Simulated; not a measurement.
Space group Cmcm (No. 63). a = 7.495 Å, b = 6.580 Å, c = 9.019 Å, α = 90.00°, β = 90.00°, γ = 90.00°
```csv
atom,site,symmetry,x,y,z
Al,8e,2..,0.3192,0.0000,0.0000
Al,8f,m..,0.5000,0.6423,0.0988
Al,8g,..m,0.3198,0.2983,0.2500
Ru,4c,m2m,0.5000,0.9643,0.2500
```

Equation of state of this Al$_{6}$Ru structure (not necessarily the ground state), with shape and atoms relaxed at each volume where symmetry leaves them free. It has no gap at any of these volumes. These are results of DFT PBE, scalar-relativistic, plane waves, PAW, not measurements.

Plane waves to 420 eV, a k mesh through Γ of 8×8×4 on the computed 14-atom cell and Gaussian smearing (0.10 eV); no spin polarisation.

```
V (Å³/atom) E − E(largest V) (meV/atom) P (GPa)
     13.979                        53.06    18.61
     14.456                         6.57    12.81
     14.932                       -23.95     7.85
     15.409                       -40.85     3.62
     15.885                       -46.12     0.01
     16.362                       -41.47    -3.06
     16.838                       -28.38    -5.67
     17.474                         0.00    -8.53
```

Problem. Fit a third-order Birch–Murnaghan equation to E(V).

Solution. V0 = 15.89 Å³/atom, B0 = 110 GPa, B0' = 4.3.

Cost: 8 runs of about 53 core-minutes in all, on Intel Xeon Processor @ 2.50GHz (Skylake/Cascade Lake) (shared hosts).